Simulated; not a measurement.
A sound run on EuN (Fm-3m), volume scaled by 1.2 (DFT, PBE, all-electron LAPW, scalar-relativistic):

```yaml
crystal:
  lattice:
    - [0.0, 2.6640850329, 2.6640850329]
    - [2.6640850329, 0.0, 2.6640850329]
    - [2.6640850329, 2.6640850329, 0.0]
  atoms:
    - { symbol: Eu, position: [0.0, 0.0, 0.0], spin: 7.0 }
    - { symbol: "N", position: [0.5, 0.5, 0.5] }
magnetization:
  spin_polarized: true
kpoints:
  mp_grid: { grid: [11, 11, 11] }
scf:
  occupations: { method: fermi_dirac, width: 0.05 }
hamiltonian:
  xc: pbe
  pseudopotentials: { kind: all_electron, lapw: { basis_error: 0.001 } }
output:
  forces: true
  stress: true
  eigenvalues: false
  populations: true
```

It converged in 15 iterations. Site moments (μB): Eu1 6.42, N2 -0.46. Cell moment 6.00 μB. Pressure -13.17 GPa.

The input is then changed, output keys apart:

```diff
+  mixing: { algorithm: broyden, beta: 0.7 }
-  xc: pbe
+  xc: pbesol
```

**Question.** What does the program do with it?

**Answer.** Self-consistency was reached. Free energy -296455.7058 eV against -296563.0910 eV (not comparable, since the functional, the files or the filling changed), cell moment 6.00 μB, pressure -17.09 GPa.
```
settings of this run that can trade accuracy for cost: output.eigenvalues: false. Do not mix this run's numbers with those of runs without the same settings; the input reference describes each key
Eu: projections on atomic orbitals take those of the free atom 1s2 2s2 2p6 3s2 3p6 3d10 4s2 4p6 4d10 4f7 5s2 5p6 5d0 6s2, of charge +0.00 (hamiltonian.pseudopotentials.projection_atoms)
N: projections on atomic orbitals take those of the free atom 1s2 2s2 2p3, of charge +0.00 (hamiltonian.pseudopotentials.projection_atoms)
LAPW: plane waves up to 8.332 Å⁻¹, error target 1.0e-3 eV per atom; small_component_spin mean_spin; N in spheres of 1.088 Å, 7 of its electrons in bands, Dirac shells []; Eu in spheres of 1.576 Å, 33 of its electrons in bands, Dirac shells [] (how accurate: hamiltonian.pseudopotentials.lapw.basis_error, Limitations)
Engine: dft
Pseudopotentials: kind: all_electron
Pseudopotential: Eu, LAPW, valence charge 33, lapw/all_electron/scalar/gaussian/Eu, Koelling and Harmon's equation, gaussian nucleus
Pseudopotential: N, LAPW, valence charge 7, lapw/all_electron/scalar/gaussian/N, Koelling and Harmon's equation, gaussian nucleus
Functional definition: PBEsol
  exchange = pbesol_x
  correlation = pbesol_c
Crystal: 2 atoms, lattice volume = 37.816 Å³
Basis set: ecut = 264.4677444314589 eV, 339 PW (Γ), exchange–correlation at level 2
Bands: 29, of which v1, the nominal top of the filled ones, is band 20 counted from 1 (19 counted from 0)
Symmetry: 48 space group operations
Space group: Fm-3m (ITA 225), of the structure as read, at distance tolerance 3.4e-5 Å
Magnetic group: BNS 225.116 (UNI 1618), of the structure as read, at distance tolerance 3.4e-5 Å
k-points: 56 of 1331
Non-local potential: Eu, projectors of the file, none
Non-local potential: N, projectors of the file, none
Initial density: superposition of atomic densities (chi_scale 0.1, normalization cell)
Starting moments: Σ|m| = 7 μB on 1 of 2 sites
[...]
  E_electrostatic = -610979.755556  (all electrons and nuclei)
  E_smearing   = -0.026600  (= −TS)
  E_closure    = 0.000000  (closes the sum)
  E_atoms      = -296434.719809  (free atoms, spherical and without spin; not in F)
  Σ components = -296455.705788   (vs F -296455.705788, Δ=0.00e0)
  Basis errors (estimates in eV, not in F): energy 2.0e-4 per atom: plane waves 1.6e-4 (9.2e-5 summed), levels above the bands 2.2e-47, relativity 7.9e-8, radial functions 3.8e-5, core shells 3.4e-7; eigenvalues (radial functions only) 1.8e-6; not estimated: angular momenta, meshes, grids; target (lapw.basis_error) 1.0e-3; muffin-tin radii N 1.088 Å, Eu 1.576 Å
--- Forces (eV/Å), atoms counted from 1 ---
  atom   1  Eu     0.00000000     0.00000000     0.00000000
  atom   2  N      0.00000000     0.00000000     0.00000000
  max |Σ_I F_I| component: 1.91e-30 eV/Å
--- Stress (GPa, compression-positive) ---
      -17.085828       0.000000       0.000000
        0.000000     -17.085828      -0.000000
        0.000000      -0.000000     -17.085828
  P = ⅓ Tr σ = -17.0858 GPa (-170.858 kbar)
--- Löwdin populations: 2 sites ---
  site symbol       q [e]    m [muB]
     0     Eu     62.4167     6.5390
     1      N      7.5366    -0.5557
  spilling = 0.000667 (of n_electrons = 70.000000)
settings of this run that can trade accuracy for cost: output.eigenvalues: false. Do not mix this run's numbers with those of runs without the same settings; the input reference describes each key
```

Run times: of two timed runs behind this (inputs of 2 atoms), the shorter took 16 s of wall time and the longer 17 s, on one thread of AMD EPYC 9B45 (Zen 5). Launch command: `dft run input.yaml --threads 1 --pin off --max-ram 3072MiB --backend cpu --events-out ev --progress --plain --runs-dir out`. The hosts were shared, so the times are rough. The program was a development build.
